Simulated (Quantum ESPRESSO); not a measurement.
Si:

```
Si
1.0
    -3.42277    3.42277    3.42277
     3.42277   -3.42277    3.42277
     3.42277    3.42277   -3.42277
Si
6
Direct
  0.50000 0.75000 0.25000
  0.25000 0.75000 0.50000
  0.25000 0.50000 0.75000
  0.50000 0.25000 0.75000
  0.75000 0.50000 0.25000
  0.75000 0.25000 0.50000
```

This isn't the form of Si at room conditions, which is diamond.

The cell isn't the ideal one: volume scaled by 1.08.

| Property | Result |
| --- | --- |
| Program | Quantum ESPRESSO 7.5 |
| Task | phonons |
| Functional | PBE |
| Potentials or basis | PseudoDojo 0.4.1 SR PBE standard |
| Cutoff | 490 eV |
| Density cutoff | 1959 eV |
| k mesh | 5 × 5 × 5 |
| Occupations | gaussian, width 0.2 eV |
| Spin | no spin polarisation |
| Mixing beta | 0.5 |
| Most SCF iterations | 120 |
| SCF threshold | 1.2e-09 Ry |

The first run showed a gap, so the response started from a second, tighter run with fixed occupations.

At Γ the optical frequencies are 98 98 98 203 357 357 357 395 395 395 421 421 421 444 444 cm⁻¹, at a pressure of -3.0 GPa.

How do the modes respond when the cell is scaled evenly, at fixed shape?

The highest mode has a Grüneisen parameter of 1.55 and moves by +12.9 cm⁻¹ per GPa. 4 of the listed modes soften on compression, the most with -4.99. The pressures give a bulk modulus of about 54 GPa.

Frequencies at 99 % and 101 % of the volume (pressures -2.5 and -3.5 GPa), ions relaxed:
| mode | 99 % (cm⁻¹) | 101 % (cm⁻¹) | Grüneisen parameter |
| --- | --- | --- | --- |
| 4 | 93.3 | 103.0 | -4.99 |
| 5 | 93.3 | 103.0 | -4.99 |
| 6 | 93.3 | 103.0 | -4.99 |
| 7 | 201.8 | 203.5 | -0.41 |
| 8 | 358.5 | 354.6 | 0.54 |
| 9 | 358.5 | 354.6 | 0.54 |
| 10 | 358.5 | 354.6 | 0.54 |
| 11 | 399.9 | 389.9 | 1.27 |
| 12 | 399.9 | 389.9 | 1.27 |
| 13 | 399.9 | 389.9 | 1.27 |
| 14 | 427.0 | 414.9 | 1.45 |
| 15 | 427.0 | 414.9 | 1.45 |
| 16 | 427.0 | 414.9 | 1.45 |
| 17 | 451.5 | 437.6 | 1.55 |
| 18 | 451.5 | 437.6 | 1.55 |

Modes are matched by their order; those that don't vary smoothly over the three volumes are left out.

Caveat: the cell is more than 3 GPa from zero pressure, which shifts response properties; the gap is small at this level, which inflates the dielectric constant; the gap on the mesh is small and may close between mesh points, in which case fixed occupations spoil the response; on a mesh that holds Γ this program's dielectric tensor can be off by some percent beyond the error of the mesh; an odd mesh through Γ misses points on the zone boundary, where band edges often lie.

Timing: the PBE phonon run behind this took 12 min of wall time on one thread of Intel Xeon 6975P-C (Granite Rapids). The host was shared with other jobs, which can slow a run.
